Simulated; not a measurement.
SiO$_{2}$: do energies and stresses tell the same story?

The calculation used DFT r2SCAN, scalar-relativistic, plane waves, PAW.

Settings: cutoff 500 eV, Γ-centred mesh 6×6×6 on the computed 18-atom cell, Gaussian smearing of 0.02 eV; no spin polarisation.

Relaxed cell: R-3, a = 12.513 Å, b = 12.513 Å, c = 7.125 Å, α = 90.00°, β = 90.00°, γ = 120.00°, 18 atoms in the primitive cell. This form isn't the usual stable structure of the compound.

Energies at zero smearing and pressures from the stress tensor, at volumes with shape and atoms relaxed:
```
V (Å³/atom) E − E(first) (meV/atom) P (GPa)
     15.744                     0.00    0.949
     16.281                    -2.73    0.680
     16.818                    -4.60    0.437
     17.355                    -5.67    0.207
     17.891                    -6.01   -0.002
     18.428                    -5.69   -0.187
     18.965                    -4.75   -0.355
     19.681                    -2.67   -0.557
```

Problem. Check P = −dE/dV between neighbouring volumes, and get the bulk modulus from the pressures alone.

Solution. With 1 eV/Å³ = 160.2 GPa:
```json
{"middle V (Å³/atom)": "16.013", "−ΔE/ΔV (GPa)": "0.816", "mean P (GPa)": "0.815"}
{"middle V (Å³/atom)": "16.550", "−ΔE/ΔV (GPa)": "0.558", "mean P (GPa)": "0.558"}
{"middle V (Å³/atom)": "17.086", "−ΔE/ΔV (GPa)": "0.320", "mean P (GPa)": "0.322"}
{"middle V (Å³/atom)": "17.623", "−ΔE/ΔV (GPa)": "0.101", "mean P (GPa)": "0.102"}
{"middle V (Å³/atom)": "18.160", "−ΔE/ΔV (GPa)": "-0.098", "mean P (GPa)": "-0.094"}
{"middle V (Å³/atom)": "18.697", "−ΔE/ΔV (GPa)": "-0.280", "mean P (GPa)": "-0.271"}
{"middle V (Å³/atom)": "19.323", "−ΔE/ΔV (GPa)": "-0.466", "mean P (GPa)": "-0.456"}
```

The two differ by 0.010 GPa at most. The mean of two end pressures misses the average over a step by about ΔV² P″/12, up to 0.003 GPa here; with that taken off 0.008 GPa remains. Around V = 17.891 Å³/atom, the two neighbours give B = −V ΔP/ΔV = 17.891 × 0.394 / 1.073 = 6.6 GPa, against B0 = 6.6 GPa from the Birch–Murnaghan fit of the energies.

Wall time of the runs with 18 atoms in the input, where recorded: r2SCAN single point, 68 s; r2SCAN fixed-volume relaxation (4 runs), 83 s to 1.7 min each; r2SCAN cell relaxation, 1.8 min. They ran on 4 threads of Intel Xeon 6975P-C (Granite Rapids). Launch command: `dft run input.yaml --threads 4 --pin off --max-ram 10240MiB --backend cpu --events-out ev --progress --plain --runs-dir out`. This isn't a like-for-like benchmark. The hosts were shared, so the times are rough. The program was a development build.
